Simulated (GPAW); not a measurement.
Crystal: Ti.

```
CELL_PARAMETERS angstrom
2.95000 0.00000 0.00000
-1.47500 2.55477 0.00000
0.00000 0.00000 4.68000
ATOMIC_POSITIONS crystal
Ti 0.66667 0.33333 0.75000
Ti 0.33333 0.66667 0.25000
```

- Program: GPAW 26.7.0
- Task: relaxation of cell and atoms
- Functional: LDA
- Potentials or basis: the program's PAW data sets (release 1.2.1) made for this functional
- Cutoff: 600 eV
- Basis: pw
- k mesh: 7 × 7 × 4
- Occupations: fermi-dirac, width 0.05 eV
- Spin: no spin polarisation

At the start: pressure -10.2 GPa; volume 17.64 Å³/atom.

How do energy, volume and symmetry change on relaxing?

Over 4 steps the energy falls by 44.2 meV/atom and the volume is 16.07 Å³/atom (-8.9 %); space group P6_3/mmc (No. 194, to 0.05 Å).

Step by step:
```tsv
step	energy change (eV)	largest force (eV/Å)	pressure (GPa)	volume (Å³)
1	0.0000	0.0000	-10.21	35.27
2	-0.0425	0.0001	-7.90	34.43
3	-0.0870	0.0000	0.67	31.97
4	-0.0884	0.0000	-0.03	32.14
```

Final structure:
```
Ti
1.0
     2.85841    0.00000    0.00000
    -1.42921    2.47546    0.00000
     0.00000    0.00000    4.54215
Ti
2
Direct
  0.66667 0.33333 0.75000
  0.33333 0.66667 0.25000
```

Caveat: the real-space grid changes only in steps as the cell moves.

The LDA cell relaxation behind this (2 atoms in its input) took 44 s of wall time on one thread of Intel Xeon Platinum 8488C (Sapphire Rapids). The host was shared with other jobs, which can slow a run.
